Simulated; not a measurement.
Input and command of a calculation (plane waves; scalar-relativistic PAW potentials unless the input names others):

```yaml
crystal:
  lattice:
    - [2.6992511562, 2.6992511562, 0.0]
    - [-2.6992511562, 2.6992511562, 0.0]
    - [0.0, 0.0, 5.5758657608]
  atoms:
    - { symbol: Mg, position: [0.0, 0.0, 0.0] }
    - { symbol: Mg, position: [0.5, 0.5, 0.5] }
    - { symbol: Se, position: [0.5, 0.5, 0.0] }
    - { symbol: Se, position: [0.0, 0.0, 0.5] }
basis:
  ecutwfc: 420
kpoints:
  mp_grid: { grid: [8, 8, 6] }
hamiltonian:
  xc: revpbe
scf:
  occupations: { method: gaussian, width: 0.02 }
output:
  forces: true
  eigenvalues: true
  stress: true
```

```bash
dft run input.yaml --threads 1 --pin off --max-ram 1331MiB --backend cpu --events-out ev --progress --plain --runs-dir out
```

Abridged log:
```
Pseudopotentials: kind: paw
Pseudopotential: Mg, paw, valence charge 10, recommended cutoff 420 eV (normal)
Pseudopotential: Se, paw, valence charge 16, recommended cutoff 420 eV (normal)
Functional definition: revPBE
Crystal: 4 atoms, lattice volume = 81.251 Å³
Basis set: ecut = 420 eV, 1579 PW (Γ), exchange–correlation on 54×54×80 points (8 copies of the dense FFT grid, shifted against one another)
Bands: 32, of which v1, the nominal top of the filled ones, is band 26 counted from 1 (25 counted from 0)
Symmetry: 32 space group operations
Space group: I4/mmm (ITA 139), of the structure as read, at distance tolerance 4.3e-5 Å
k-points: 60 of 384
Initial density: superposition of atomic densities (neutral atoms: chi_scale 0, normalization atom), corrected by the library's trained network
Initial wavefunctions: pseudopotential atomic-orbital guess
Functional: x = revpbe(κ = 1.245, μ = 0.21951497), c = pbe(β = 0.06672455)
SCF iter   1: F=—  HF=-14803.295204 eV  |F-HF|=—  |Δ(HF+E_count)|=         —  Δρ=1.98e-3  dr2=1.26e-3  ethr=1.77e-3  ⟨swp⟩=6.4  Hψ=7688  notcnv=0
SCF iter   2: F=—  HF=-14803.294166 eV  |F-HF|=—  |Δ(HF+E_count)|=   1.04e-3  Δρ=8.60e-4  dr2=3.54e-4  ethr=2.43e-6  ⟨swp⟩=2.3  Hψ=4090  notcnv=0  defer=34
SCF iter   3: F=—  HF=-14803.294192 eV  |F-HF|=—  |Δ(HF+E_count)|=   2.52e-5  Δρ=2.96e-4  dr2=6.57e-5  ethr=6.80e-7  ⟨swp⟩=2.0  Hψ=2652  notcnv=0  defer=12
automatic band count: iteration 3 solves 31 bands in place of 32: the levels show a gap, and the empty bands left out lie too high to hold charge; the band table lists the bands solved (type scf.n_extra_bands for more)
SCF iter   4: F=—  HF=-14803.294076 eV  |F-HF|=—  |Δ(HF+E_count)|=   1.16e-4  Δρ=1.07e-4  dr2=1.21e-5  ethr=1.26e-7  ⟨swp⟩=2.4  Hψ=2890  notcnv=0  defer=12
SCF iter   5: F=—  HF=-14803.294077 eV  |F-HF|=—  |Δ(HF+E_count)|=   1.59e-6  Δρ=2.23e-5  dr2=6.67e-7  ethr=2.32e-8  ⟨swp⟩=2.4  Hψ=2586  notcnv=0  defer=12
SCF iter   6: F=-14803.294077 eV  HF=-14803.294077 eV  |F-HF|=1.85e-8  |Δ(HF+E_count)|=   5.63e-8  Δρ=6.28e-6  dr2=2.91e-8  ethr=1.92e-10  ⟨swp⟩=5.3  Hψ=7953  notcnv=0
SCF 1 converged in 6 iterations: F = -14803.294077 eV  dr2 = 2.91e-8
SCF converged after 6 iterations
Free energy (F): -14803.294077 eV
Harris-Foulkes:  -14803.294077 eV  (|F-HF|=1.85e-8)
Internal energy: -14803.294077 eV  (E = F + TS)
E sigma→0 (E₀):  -14803.294077 eV
Fermi energy:    8.793899 eV
--- Forces (eV/Å), atoms counted from 1 ---
  atom   1  Mg     0.00000000     0.00000000     0.00000000
  atom   2  Mg     0.00000000     0.00000000     0.00000000
  atom   3  Se     0.00000000     0.00000000     0.00000000
  atom   4  Se     0.00000000     0.00000000     0.00000000
--- Stress (GPa, compression-positive) ---
        4.438446       0.000000       0.000000
        0.000000       4.438446       0.000000
        0.000000       0.000000       1.403586
  P = ⅓ Tr σ = 3.4268 GPa (34.268 kbar)
```

Apart from outputs, empty bands and the relaxation, which only the reference makes, the input differs from a reference run on usual settings in hamiltonian.xc: "pbe" → "revpbe". The reference, at the same geometry, ended its own course with pressure 1.94 GPa, largest force 0.000 eV/Å, gap on the mesh 1.68 eV. This run converged in 6 SCF iterations with a total energy on another zero, pressure 3.43 GPa, largest force 0.000 eV/Å, gap on the mesh 1.79 eV.

The run took 13 s on 1 thread of Arm Neoverse N1 (shared host), peak memory 0.39 GiB.